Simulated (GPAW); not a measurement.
Crystal: Cu2O (Cuprite).

```
Cu O
1.0
     4.26000    0.00000    0.00000
     0.00000    4.26000    0.00000
     0.00000    0.00000    4.26000
Cu O
4 2
Direct
  0.75000 0.25000 0.75000
  0.75000 0.75000 0.25000
  0.25000 0.75000 0.75000
  0.25000 0.25000 0.25000
  0.50000 0.50000 0.50000
  0.00000 0.00000 0.00000
```

Program: GPAW 26.7.0. Alike in all runs: no spin polarisation; cell as given. Hardware: 1 thread of Arm Neoverse V2 (shared host).

Question: Order these runs on this cell by their wall time, lowest first.
A. task single point; level PBE; potentials or basis GPAW PAW data sets (gpaw-data 1.2.1), pw; k mesh 6 × 6 × 6; cutoff (eV) 800; smearing gaussian 0.02 eV; maxiter 150
B. task single point; level PBE; potentials or basis GPAW PAW data sets (gpaw-data 1.2.1), pw; k mesh 5 × 5 × 5; cutoff (eV) 650; smearing fermi-dirac 0.05 eV; maxiter 120
C. task dielectric tensor; level PBEsol; potentials or basis PAW data sets generated in the run's folder for this functional, pw; k mesh 5 × 5 × 5; cutoff (eV) 650; smearing fermi-dirac 0.001 eV; maxiter 150; response ecut 80 eV; response k mesh 9 × 9 × 9; response bands 76; kernels ["RPA"]

Answer: B (32 s), A (69 s), C (290 s).

Caveats: the long-wavelength limit can be off by several per cent where d states take part (some runs).
